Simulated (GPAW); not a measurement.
Runs of GPAW 26.7.0 on CsPbBr3. The structure is cubic, space group Pm-3m (No. 221). Conventional cell: a = 5.870 Å, b = 5.870 Å, c = 5.870 Å, α = 90.00°, β = 90.00°, γ = 90.00°. Pb (site symmetry m-3m) is surrounded by 6 Br at 2.94 Å. Cs (site symmetry m-3m) is surrounded by 12 Br at 4.15 Å. Br (site symmetry 4/mmm) is surrounded by 2 Pb at 2.94 Å. Measurements of this composition are mostly on another form, of space group No. 62.

```tsv
task	level	potentials or basis	cell	k mesh	optimizer	fmax	max steps	convergence	gap on the mesh (eV)	pressure (GPa)	V0 of scaled cells (Å³/atom)	relaxed volume (Å³/atom)	B0 (GPa)
equation of state	PBEsol	PAW data sets generated in the run's folder for this functional, pw	as given	5 × 5 × 5	-	-	-	-	-	-	40.32	-	(a)
single point	TB-mBJ	GPAW PAW data sets for LDA (gpaw-data 1.2.1), pw	as given	6 × 6 × 6	-	-	-	-	2.24	-	-	-	-
relaxation of cell and atoms	PBEsol+D3(BJ)	PAW data sets generated in the run's folder for this functional, pw	relaxed	4 × 4 × 4	BFGS	0.02 eV/Å	60	density=1e-05 forces=0.0001	1.21	0.0	-	39.05	-
relaxation of cell and atoms	PBEsol+D4	PAW data sets generated in the run's folder for this functional, pw	relaxed	4 × 4 × 4	BFGS	0.02 eV/Å	60	density=1e-05 forces=0.0001	(d)	0.0	-	39.77	-
equation of state	LDA	the program's PAW data sets (release 1.2.1) made for this functional, pw	as given	5 × 5 × 5	-	-	-	-	-	-	(b)	-	25
relaxation of cell and atoms	PBEsol	PAW data sets generated in the run's folder for this functional, pw	relaxed	4 × 4 × 4	BFGS	0.02 eV/Å	60	density=1e-05 forces=0.0001	(c)	0.0	-	40.63	-
```

Alike in all rows: no spin polarisation; cutoff (eV) 600; smearing fermi-dirac 0.05 eV.

Problem. Estimate the missing entries.

Solution. (a) 21; (b) 38.24; (c) 1.38; (d) 1.29.

Caveats: spin-orbit coupling is left out, which as a rule narrows the gap of such compounds by several tenths of an eV (some runs); the real-space grid changes only in steps as the cell moves (some runs); a model potential gives levels but no total energy (some runs); the PAW data sets were made with another functional, which shifts forces and pressure a little (some runs).

A k mesh can miss the band edges, and the runs leave out spin-orbit coupling on Br, Cs, Pb.

Wall times with 5 atoms in the input: PBEsol cell relaxation, 77 s; PBEsol+D4 cell relaxation, 80 s; PBEsol+D3(BJ) cell relaxation, 82 s; LDA equation of state, 2.2 min; PBEsol equation of state, 2.2 min; TB-mBJ single point, 5.9 min. They ran on one thread of various AMD EPYC, Arm Neoverse and Intel Xeon processors. Each time covers all that its run computed. The hosts were shared with other jobs, which can slow a run.
